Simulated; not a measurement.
Run this with the program, Python API and show what comes out.

Script `elastic.py`:
```python
"""Stiffness tensor and moduli of CsPbF3."""

from dataclasses import replace

import dft
import numpy as np

lattice = dft.Lattice.of(
    (4.7748, 0.0, 0.0),
    (0.0, 4.7748, 0.0),
    (0.0, 0.0, 4.7748),
)
sites = [
    ("Cs", (0.5, 0.5, 0.5)),
    ("Pb", (0.0, 0.0, 0.0)),
    ("F", (0.5, 0.0, 0.0)),
    ("F", (0.0, 0.5, 0.0)),
    ("F", (0.0, 0.0, 0.5)),
]
structure = dft.Crystal(lattice=lattice)
for symbol, position in sites:
    structure = structure.atom(symbol, position)

job = structure.calculation()
job = job.basis(38 * dft.Ry)
job = job.occupations("methfessel_paxton", width=0.05)
job = job.functional("PBEsol")
job = job.scf(max_iterations=70)
job = job.kpoints(6, 6, 6)
# relax, then strain
rest = job.relax(cell=True, max_steps=30).run().lattice
relaxed = dft.Crystal(lattice=dft.Lattice.of(rest.cell_ang))
for site in rest.sites:
    relaxed = relaxed.atom(site.symbol, site.position_frac)
job = replace(job, crystal=relaxed)
print("relaxed volume {:.3f} A^3".format(abs(np.linalg.det(rest.cell_ang))))
done = job.elastic("relaxed_ion", amplitude=0.005).run()
elastic = done.elastic

print(np.array2string(np.round(elastic.c_gpa, 1) + 0.0, suppress_small=True))
print("Voigt stress of the unstrained cell (GPa, tension positive):", np.round(elastic.sigma0_gpa, 3) + 0.0)
print("smallest eigenvalue of C:", round(elastic.stability.min_eigenvalue_gpa, 1), "GPa; tensor positive definite:", elastic.stability.min_eigenvalue_gpa > 0)
# averaged moduli need a positive definite tensor
if elastic.stability.min_eigenvalue_gpa > 0:
    m = elastic.moduli
    anisotropy = 5 * m.g_voigt_gpa / m.g_reuss_gpa + m.k_voigt_gpa / m.k_reuss_gpa - 6
    print(f"Voigt K {m.k_voigt_gpa:.1f} G {m.g_voigt_gpa:.1f}; Reuss K {m.k_reuss_gpa:.1f} G {m.g_reuss_gpa:.1f}; universal anisotropy index {anisotropy:.3f}")
```

Output of `python elastic.py`:
```text
relaxed volume 111.641 A^3
[[93.1 20.1 20.1  0.   0.   0. ]
 [20.1 93.1 20.1  0.   0.   0. ]
 [20.1 20.1 93.1  0.   0.   0. ]
 [ 0.   0.   0.  10.   0.   0. ]
 [ 0.   0.   0.   0.  10.   0. ]
 [ 0.   0.   0.   0.   0.  10. ]]
Voigt stress of the unstrained cell (GPa, tension positive): [0.014 0.014 0.014 0.    0.    0.   ]
smallest eigenvalue of C: 10.0 GPa; tensor positive definite: True
Voigt K 44.4 G 20.6; Reuss K 44.4 G 14.1; universal anisotropy index 2.306
```

Notes:
- A positive definite tensor excludes instabilities under uniform strain alone; phonons elsewhere in the zone can still be imaginary.
- In a crystal with a gap the Fermi level's place inside it depends on smearing and mesh.
- Spin-orbit coupling, which matters for elements this heavy, is left out.
- The structure is a deposited one; some such entries were measured under pressure or heat, so a shift against it needn't be the functional's error alone.
- The constants belong to the cell that was strained; where it wasn't relaxed first it may be under stress.
- Hardware and time: 110 s on 1 thread of Arm Neoverse V1, with other jobs on the host, peak memory 0.62 GiB.

(A comment or docstring line of the script was reworded after the run, the code is as it ran.)
